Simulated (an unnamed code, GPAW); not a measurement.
This is a calculation of BiO for the unnamed code. The cell comes from a database or a generator and needn't be the stable form of this composition.

Contents of input.yaml:

```yaml
crystal:
  lattice:
    - [1.9998985427, 1.154641962, 3.1223286876]
    - [-1.9998985427, 1.154641962, 3.1223286876]
    - [0.0, -2.309283924, 3.1223286876]
  atoms:
    - { symbol: Bi, position: [0.007272, 0.007272, 0.007272] }
    - { symbol: O, position: [0.267728, 0.267728, 0.267728] }
kpoints:
  mp_grid: { grid: [8, 8, 8] }
scf:
  occupations: { method: gaussian, width: 0.1 }
hamiltonian:
  xc: rpbe
  pseudopotentials: { kind: all_electron, lapw: { basis_error: 0.001 } }
output:
  forces: true
  stress: true
  eigenvalues: true
```

Potentials or basis: all-electron LAPW, scalar-relativistic.

Run with:

```bash
$ dft run input.yaml --threads 1 --pin off --max-ram 3072MiB --backend cpu --events-out ev --progress --plain --runs-dir out
```

Question: What does the same run look like in GPAW 26.7.0 (ASE script)? Potentials or basis there: the program's PAW data sets (release 1.2.1) made for this functional, cutoff 800 eV.

Answer: As run (cutoffs and basis follow the program's own potentials, and thresholds, step limits or extra output files can differ):

File run.py:

```python
from ase.dft.bandgap import bandgap
from ase.io import read, write
from ase.units import Bohr, GPa
from gpaw import GPAW, PW
from gpaw.elf import elf_from_dft_calculation

atoms = read('BiO.xyz')

calc = GPAW(mode=PW(800),
            xc='RPBE',
            kpts={'size': (8, 8, 8), 'gamma': True},
            occupations={'name': 'methfessel-paxton', 'order': 0, 'width': 0.1},
            nbands=20,
            convergence={'density': 1e-05, 'energy': 1e-05},
            maxiter=150,
            txt='gpaw.txt')
atoms.calc = calc
energy = atoms.get_potential_energy()
forces = atoms.get_forces()
stress = atoms.get_stress()
calc.write('gs.gpw')
write('result.traj', atoms)
print(f'Energy: {energy:.6f} eV')
print('Forces (eV/A):')
print(forces.round(4))
print('Stress (GPa):', (stress / GPa).round(3))
print('Fermi level:', round(calc.get_fermi_level(), 4), 'eV')
print(f'Gap: {bandgap(calc)[0]:.4f} eV, direct: {bandgap(calc, direct=True)[0]:.4f} eV')

# fields on the real-space grid
write('density.cube', atoms, data=calc.get_pseudo_density() * Bohr**3)
write('potential.cube', atoms, data=calc.get_electrostatic_potential())
write('elf.cube', atoms, data=elf_from_dft_calculation(calc).data)
```

BiO.xyz

```xyz
2
Lattice="1.9998985427 1.1546419620 3.1223286876 -1.9998985427 1.1546419620 3.1223286876 0.0000000000 -2.3092839240 3.1223286876" Properties=species:S:1:pos:R:3 pbc="T T T"
Bi     0.0000000000      0.0000000000      0.0681167226
O      0.0000000000      0.0000000000      2.5078044446
```

Potentials or basis: the program's PAW data sets (release 1.2.1) made for this functional, pw.

Run with:

```sh
$ OMP_NUM_THREADS=1 python run.py
```

Both were run:

|  | unnamed code | GPAW |
| --- | --- | --- |
| Pressure | 2.5 GPa | 2.3 GPa |

Where the unnamed code's input types no cutoff or centring, it takes its own default and a Γ-centred mesh.

Pressure is positive in compression.

Wall-clock with 2 atoms in the input: RPBE single point in the unnamed code, 52 s on one thread of Intel Xeon at 2.7 GHz. Time covers all that its run computed. The hosts were shared, and the unnamed code was a development build.
